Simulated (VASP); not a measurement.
The system is Sb2Pd.

```
CELL_PARAMETERS angstrom
6.45840 0.00000 0.00000
0.00000 6.45840 0.00000
0.00000 0.00000 6.45840
ATOMIC_POSITIONS crystal
Sb 0.37100 0.37100 0.37100
Sb 0.12900 0.62900 0.87100
Sb 0.87100 0.12900 0.62900
Sb 0.62900 0.87100 0.12900
Sb 0.62900 0.62900 0.62900
Sb 0.87100 0.37100 0.12900
Sb 0.12900 0.87100 0.37100
Sb 0.37100 0.12900 0.87100
Pd 0.00000 0.00000 0.00000
Pd 0.50000 0.00000 0.50000
Pd 0.50000 0.50000 0.00000
Pd 0.00000 0.50000 0.50000
```

* Program: VASP 6.6.1
* Task: relaxation of cell and atoms
* Functional: r2SCAN
* Potentials or basis: VASP PAW PBE potentials, release 64 (Sb, Pd)
* Cutoff: 600 eV
* k mesh: 6 × 6 × 6
* Occupations: methfessel-paxton, width 0.1 eV
* Spin: no spin polarisation

At the start: pressure 2.8 GPa; volume 22.45 Å³/atom.

Problem. Where does the relaxation end?

Solution. Over 5 steps the energy falls by 9.9 meV/atom and the volume is 23.11 Å³/atom (+2.9 %); space group Pa-3 (No. 205, to 0.05 Å).

The path:
```tsv
step	energy change (eV)	largest force (eV/Å)	pressure (GPa)	volume (Å³)
1	0.0000	0.3619	2.85	269.39
2	-0.0327	0.2347	-2.69	285.25
3	-0.0878	0.2871	-0.40	278.03
4	-0.1129	0.1293	-0.18	277.59
5	-0.1186	0.0004	0.02	277.27
```

Final structure:
```
Sb Pd
1.0
     6.52080    0.00000    0.00000
     0.00000    6.52080    0.00000
     0.00000    0.00000    6.52080
Sb Pd
8 4
Direct
  0.37409 0.37409 0.37409
  0.12591 0.62591 0.87409
  0.87409 0.12591 0.62591
  0.62591 0.87409 0.12591
  0.62591 0.62591 0.62591
  0.87409 0.37409 0.12591
  0.12591 0.87409 0.37409
  0.37409 0.12591 0.87409
  0.00000 0.00000 0.00000
  0.50000 0.00000 0.50000
  0.50000 0.50000 0.00000
  0.00000 0.50000 0.50000
```

Caveat: the PAW data sets were made with another functional, which shifts forces and pressure a little.

The r2SCAN cell relaxation behind this (12 atoms in its input) needed 28 min (wall time) on 4 MPI ranks of Intel Xeon Platinum 8259CL (Skylake/Cascade Lake). The command was `mpirun -np 4 vasp_std > vasp.out`. The host was shared, so the time is rough.
